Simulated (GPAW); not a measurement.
GaAs:

```
CELL_PARAMETERS angstrom
3.99359 0.00000 0.00000
-1.99680 3.45855 0.00000
0.00000 0.00000 6.58611
ATOMIC_POSITIONS crystal
As 0.66667 0.33333 0.87402
As 0.33333 0.66667 0.37402
Ga 0.66667 0.33333 0.49998
Ga 0.33333 0.66667 0.99998
```

Measurements of this composition are mostly on another form, of space group No. 216.

| Property | Result |
| --- | --- |
| Program | GPAW 26.7.0 |
| Task | relaxation of cell and atoms |
| Functional | RPBE |
| Dispersion | D3 |
| Potentials or basis | the program's PAW data sets (release 1.2.1) made for this functional |
| Cutoff | 600 eV |
| Basis | pw |
| k mesh | 6 × 6 × 3 |
| Occupations | fermi-dirac, width 0.05 eV |
| Spin | no spin polarisation |

At the start: pressure 2.9 GPa; volume 22.74 Å³/atom.

Task: How do energy, volume and symmetry change on relaxing?

Result: Over 17 steps the energy falls by 8.2 meV/atom and the volume is 23.69 Å³/atom (+4.2 %); space group P6_3mc (No. 186, to 0.05 Å).

Step by step:
```tsv
step	energy change (eV)	largest force (eV/Å)	pressure (GPa)	volume (Å³)
1	0.0000	0.0398	2.92	90.97
2	-0.0050	0.0298	2.68	91.25
3	-0.0134	0.0124	2.21	91.80
4	-0.0225	0.0073	1.58	92.57
5	-0.0296	0.0230	0.85	93.50
6	-0.0326	0.0275	0.11	94.54
7	-0.0311	0.0046	-0.56	95.53
8	-0.0312	0.0044	-0.55	95.52
9	-0.0313	0.0042	-0.53	95.49
10	-0.0315	0.0036	-0.51	95.44
11	-0.0316	0.0030	-0.47	95.38
12	-0.0318	0.0019	-0.42	95.31
13	-0.0321	0.0011	-0.37	95.23
14	-0.0323	0.0003	-0.31	95.14
15	-0.0325	0.0006	-0.23	95.03
16	-0.0326	0.0013	-0.14	94.90
17	-0.0327	0.0016	-0.04	94.76
```

Final structure:
```
As Ga
1.0
     4.04920    0.00000    0.00000
    -2.02460    3.50671    0.00000
     0.00000    0.00000    6.67320
As Ga
2 2
Direct
  0.66667 0.33333 0.87390
  0.33333 0.66667 0.37390
  0.66667 0.33333 0.50010
  0.33333 0.66667 0.00010
```

Caveat: the real-space grid changes only in steps as the cell moves.

Cost: the RPBE+D3 cell relaxation behind this (4 atoms in its input) took 2.7 min of wall time on one thread of Arm Neoverse V2. The host was shared with other jobs.
